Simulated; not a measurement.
# ThNi2B2C (I4/mmm): equation of state

One table from this session's results is given with a row withheld; the runs are named, their logs left out.

Method: DFT PBE, scalar-relativistic, plane waves, PAW.

6 further runs of the same task are left out: 6 that didn't finish.

## Starting point

It takes space group I4/mmm (No. 139, tetragonal). The conventional cell has a = 3.698 Å, b = 3.698 Å, c = 10.153 Å, α = 90.00°, β = 90.00°, γ = 90.00°. B (site symmetry 4mm) has 1 C at 1.51 Å and 4 Ni at 2.12 Å as nearest neighbours. C (site symmetry 4/mmm) is surrounded by 2 B at 1.51 Å. Around Ni (site symmetry -4m2) lie 4 B at 2.12 Å. Th (site symmetry 4/mmm) is surrounded by 4 C at 2.61 Å.

Coordinates:

```
CELL_PARAMETERS angstrom
-1.84897 1.84897 5.07656
1.84897 -1.84897 5.07656
1.84897 1.84897 -5.07656
ATOMIC_POSITIONS crystal
B 0.14862 0.14862 0.00000
B 0.85138 0.85138 0.00000
C 0.00000 0.00000 0.00000
Ni 0.75000 0.25000 0.50000
Ni 0.25000 0.75000 0.50000
Th 0.50000 0.50000 0.00000
```

An earlier run at PBE left this cell at 11.570 Å³/atom and -0.01 GPa (12×12×12 mesh).

Volume factors to run: 0.980, 1.020, 0.960, 1.040, 1.070, 1.100, 0.945.

The first run:

Contents of input.yaml:

```yaml
crystal:
  lattice:
    - [-1.8365582813, 1.8365582813, 5.0424895425]
    - [1.8365582813, -1.8365582813, 5.0424895425]
    - [1.8365582813, 1.8365582813, -5.0424895425]
  atoms:
    - { symbol: B, position: [0.1486217128, 0.1486217128, 0.0] }
    - { symbol: B, position: [0.8513782872, 0.8513782872, 0.0] }
    - { symbol: C, position: [0.0, 0.0, 0.0] }
    - { symbol: Ni, position: [0.75, 0.25, 0.5], spin: 0.05 }
    - { symbol: Ni, position: [0.25, 0.75, 0.5], spin: 0.05 }
    - { symbol: Th, position: [0.5, 0.5, 0.0] }
basis:
  ecutwfc: 420
  ecutrho_ratio: 4
kpoints:
  mp_grid: { grid: [12, 12, 12] }
hamiltonian:
  xc: pbe
scf:
  occupations: { method: gaussian, width: 0.05 }
output:
  forces: true
  stress: true
  eigenvalues: true
  populations: true
magnetization:
  spin_polarized: true
relax:
  f_tol: 0.01
  max_steps: 40
  cell: { stress_tol: 0.1, fix: [volume] }
```

Command:

```
dft run input.yaml --threads 4 --pin off --max-ram 6144MiB --backend cpu --events-out ev --progress --plain --runs-dir out
```

Among the steps run: At 0.980 of the relaxed volume; At 1.020 of the relaxed volume; At 0.960 of the relaxed volume; Volume × 1.040; Scaling the volume by 1.070; Scaling the volume by 1.100; Volume × 0.945.

One table of the session follows, with a row left open; its other results are not shown here.

It belongs to the step «The fit». 

```
volume (Å³/atom)  energy (meV/atom)  pressure (GPa)
          10.934              22.98           12.19
          11.107              11.79            8.51
          11.339                  ?               ?
          11.570               0.00           -0.01
          11.802               2.69           -3.65
          12.033              10.40           -6.93
          12.380              30.22          -11.21
          12.727              58.61          -14.86
```

Estimate the missing values for volume (Å³/atom) = 11.339.

Worked estimate for «energy (meV/atom)». A straight line through the neighbours (11.107, 11.79) and (11.570, 0.00) gives 11.79 + (0.00 − 11.79) × (11.339 − 11.107) / (11.570 − 11.107) = 5.88; a parabola fitted to 4 rows on both sides gives 2.87.

As computed: energy (meV/atom): 2.83; pressure (GPa): 4.01. In «energy (meV/atom)» the line misses by +3.05 and the parabola by +0.04.

Caveats from the session: Warnings in the runs' records: seeded moment not kept.

Time and hardware: 8 of the runs behind this (inputs of 6 atoms) needed 54 to 71 s of wall time each (median 59 s), on 4 threads of Arm Neoverse V2. The hosts were shared, so the times are rough. The program was a development build.
